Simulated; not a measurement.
## Structures of CaO₂: which is lowest?

Plane-wave DFT with scalar-relativistic PAW potentials, cutoff 420 eV, Γ-centred meshes chosen by cell and gap, Gaussian smearing with energies taken to zero width. Every cell was relaxed (cell and atoms) in a run of its own, within the symmetry of its start. Functional: PBE.

Relaxed structures (starts from databases or built by putting these elements on another compound's sites):
A. I4/mmm, 3 atoms in the computed cell, a = 3.281 Å, c = 7.123 Å; sites (symmetry × multiplicity) Ca 4/mmm × 2, O 4mm × 4; start: built
B. R3m, 3 atoms in the computed cell, a = 3.792 Å, c = 11.548 Å; sites (symmetry × multiplicity) Ca 3m × 3, O 3m × 3 + 3m × 3; start: built

**Question.** Rank them by energy. Could pressure change the order?

**Answer.**
```csv
structure,group,E − E(lowest) (meV/atom),V (Å³/atom),gap on mesh (eV)
A,I4/mmm,0.0,12.78,2.86
B,R3m,45,15.98,3.01
```

A is lowest, 45 meV/atom under B. The lowest is also the densest of these, so pressure wouldn't bring one of the others in at first order. Other structures may lie lower than all of these, and vibrations aren't counted.

Cost: of two timed runs behind this (PBE cell relaxation; inputs of 3 atoms), the shorter needed 10 s of wall time and the longer 18 s, on one thread of Arm Neoverse V2 (where recorded). Some hosts were shared, and the program was a development build.
